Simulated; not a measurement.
**How much do the gradients of CaRh2O4 depend on the method?**

Cell: a Materials Project structure (computed, not necessarily an observed phase), atoms as given.

Space group Pnma (No. 62); a = 9.0374, b = 3.1228, c = 10.7877 Å.

```
site  Wyckoff  site symmetry       x       y       z
  Ca       4c            .m.  0.7654  0.7500  0.6612
 Rh5       4c            .m.  0.5913  0.2500  0.9019
 Rh9       4c            .m.  0.9471  0.7500  0.8839
 O13       4c            .m.  0.5878  0.2500  0.5732
 O17       4c            .m.  0.9598  0.2500  0.2889
 O21       4c            .m.  0.8820  0.2500  0.5274
 O25       4c            .m.  0.6928  0.7500  0.3326
```

One atom of each set is listed.

First run. Method: Kohn–Sham DFT, PBE, plane waves and PAW, scalar-relativistic, 420 eV cutoff, Γ-centred 3×8×3 k-points, Fermi–Dirac smearing 0.02 eV.

| site | V_zz (10²¹ V/m²) | η |
| --- | --- | --- |
| Ca | -0.95 | 0.10 |
| Rh5 | -4.43 | 0.38 |
| Rh9 | -2.57 | 0.70 |
| O13 | -4.14 | 0.36 |
| O17 | -12.85 | 0.28 |
| O21 | -4.58 | 0.21 |
| O25 | -7.31 | 0.29 |

Second run. The same atoms and settings, except that the functional is r2SCAN and the cutoff is 500 eV.

Question: Given the first result, estimate the second.

Answer: 

```tsv
site	V_zz	η	change of V_zz
Ca	-0.97	0.10	-0.02
Rh5	-4.16	0.44	+0.27
Rh9	-2.73	0.47	-0.16
O13	-4.41	0.35	-0.27
O17	-12.79	0.28	+0.06
O21	-4.81	0.23	-0.23
O25	-7.32	0.28	-0.01
```

The largest change of V_zz is on O13, from -4.14 to -4.41. In per cent, |V_zz| changes by +2 on Ca, -6 to +6 on Rh, 0 to +7 on O (all sites that start above 0.5). Where |V_zz| stays above 0.1 and the axes keep their order, η moves most on Rh9, from 0.70 to 0.47. On Ca V_xx and V_yy change places (or their axes turn by over 50°), so the two values of η hide a larger change.

With these PAW files V_zz is typically within 2 to 3 % of all-electron values, but misses above 10 % occur on Rh.
For the first run: At this cell the principal stresses reach 5 GPa in size with PBE, which can matter for small gradients. Without spin–orbit coupling (the program notes it for Rh) the gradients can shift by some per cent, and by up to a factor of two, as the program warns. With a gap of 0.8 eV on this mesh, small gradients can still move by 0.1 × 10²¹ V/m² or more as the k-mesh gets denser.
For the second run: Without spin–orbit coupling (the program notes it for Rh) the gradients can shift by some per cent, and by up to a factor of two, as the program warns.

Of two timed runs behind this (inputs of 28 atoms), the shorter needed 1.9 min of wall time and the longer 3.9 min, on one thread of Arm Neoverse V1. Launch command: `dft run input.yaml --threads 1 --pin off --max-ram 3072MiB --backend cpu --events-out ev --progress --plain --runs-dir out`. The hosts were shared, and the program was a development build.
